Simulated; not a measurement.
Input and command of a calculation (plane waves; scalar-relativistic PAW potentials unless the input names others):

```yaml
crystal:
  lattice:
    - [0.0, 2.2668043613, 2.2668043613]
    - [2.2668043613, 0.0, 2.2668043613]
    - [2.2668043613, 2.2668043613, 0.0]
  atoms:
    - { symbol: H, position: [0.0, 0.0, 0.0] }
    - { symbol: F, position: [0.5, 0.5, 0.5] }
basis:
  ecutwfc: 420
kpoints:
  mp_grid: { grid: [14, 14, 14] }
hamiltonian:
  xc: pbe
scf:
  occupations: { method: gaussian, width: 0.02 }
  mixing: { algorithm: anderson, beta: 0.5, ndim: 4 }
output:
  forces: true
  eigenvalues: true
  stress: true
```

```bash
dft run input.yaml --threads 1 --pin off --max-ram 1331MiB --backend cpu --events-out ev --progress --plain --runs-dir out
```

Abridged log:
```
Pseudopotentials: kind: paw
Pseudopotential: H, paw, valence charge 1, recommended cutoff 420 eV (normal)
Pseudopotential: F, paw, valence charge 7, recommended cutoff 420 eV (normal)
Functional definition: PBE
Crystal: 2 atoms, lattice volume = 23.296 Å³
Basis set: ecut = 420 eV, 459 PW (Γ), exchange–correlation on 48×48×48 points (8 copies of the dense FFT grid, shifted against one another)
Bands: 8, of which v1, the nominal top of the filled ones, is band 4 counted from 1 (3 counted from 0)
Symmetry: 48 space group operations
Space group: Fm-3m (ITA 225), of the structure as read, at distance tolerance 2.9e-5 Å
k-points: 104 of 2744
Initial density: superposition of atomic densities (neutral atoms: chi_scale 0, normalization atom), corrected by the library's trained network
Initial wavefunctions: pseudopotential atomic-orbital guess
Functional: x = pbe(κ = 0.804, μ = 0.21951497), c = pbe(β = 0.06672455)
SCF iter   1: F=—  HF=-820.480005 eV  |F-HF|=—  |Δ(HF+E_count)|=         —  Δρ=1.57e-2  dr2=6.15e-2  ethr=1.77e-3  ⟨swp⟩=4.7  Hψ=5308  notcnv=0
SCF iter   2: F=—  HF=-820.491199 eV  |F-HF|=—  |Δ(HF+E_count)|=   1.12e-2  Δρ=2.36e-2  dr2=9.97e-2  ethr=7.68e-4  ⟨swp⟩=2.9  Hψ=2407  notcnv=0  κ⁻¹=1.0e0(r=1)
SCF iter   3: F=—  HF=-820.473900 eV  |F-HF|=—  |Δ(HF+E_count)|=   1.73e-2  Δρ=1.75e-3  dr2=7.13e-4  ethr=7.68e-4  ⟨swp⟩=3.0  Hψ=1530  notcnv=0  κ⁻¹=8.6e-3(r=2)
SCF iter   4: F=—  HF=-820.474565 eV  |F-HF|=—  |Δ(HF+E_count)|=   6.65e-4  Δρ=2.88e-4  dr2=6.87e-6  ethr=8.91e-6  ⟨swp⟩=2.1  Hψ=1255  notcnv=0  κ⁻¹=3.3e-6(r=3)
SCF iter   5: F=—  HF=-820.474568 eV  |F-HF|=—  |Δ(HF+E_count)|=   3.23e-6  Δρ=1.32e-4  dr2=1.80e-6  ethr=8.59e-8  ⟨swp⟩=2.0  Hψ=1246  notcnv=0  κ⁻¹=9.1e-6(r=3)
SCF iter   6: F=-820.474571 eV  HF=-820.474571 eV  |F-HF|=8.99e-9  |Δ(HF+E_count)|=   3.14e-6  Δρ=6.12e-6  dr2=3.94e-9  ethr=1.25e-9  ⟨swp⟩=2.3  Hψ=3366  notcnv=0
SCF 1 converged in 6 iterations: F = -820.474571 eV  dr2 = 3.94e-9
SCF converged after 6 iterations
Stability not checked: this state was not tested for a lower state beside it, because the mixer in use, unlike msr1, does not test its closes by its own steps (another_mixer; see scf.mixing.algorithm and scf.lower_state_search)
Free energy (F): -820.474571 eV
Harris-Foulkes:  -820.474571 eV  (|F-HF|=8.99e-9)
Internal energy: -820.474571 eV  (E = F + TS)
E sigma→0 (E₀):  -820.474571 eV
Fermi energy:    -3.588725 eV
--- Forces (eV/Å), atoms counted from 1 ---
  atom   1  H      0.00000000     0.00000000     0.00000000
  atom   2  F      0.00000000     0.00000000     0.00000000
--- Stress (GPa, compression-positive) ---
      -19.982572       0.000000       0.000000
        0.000000     -19.982572       0.000000
        0.000000       0.000000     -19.982572
  P = ⅓ Tr σ = -19.9826 GPa (-199.826 kbar)
```

Apart from outputs and empty bands, the input differs from a reference run on usual settings in scf.mixing.algorithm: not typed → "anderson"; scf.mixing.beta: not typed → 0.5; scf.mixing.ndim: not typed → 4. The reference, at the same geometry (not necessarily relaxed), gave pressure -19.98 GPa, largest force 0.000 eV/Å, gap on the mesh 0.41 eV. This run converged in 6 SCF iterations (reference: 6) with an energy at zero smearing within 0.01 meV/atom of the reference's, pressure -19.98 GPa, largest force 0.000 eV/Å, gap on the mesh 0.41 eV.

Cost: of two timed runs behind this (inputs of 2 atoms), the shorter took 2.7 s of wall time and the longer 2.8 s, on one thread (processor not recorded). Among them: PBE single point, 2.7 s. The program was a development build.
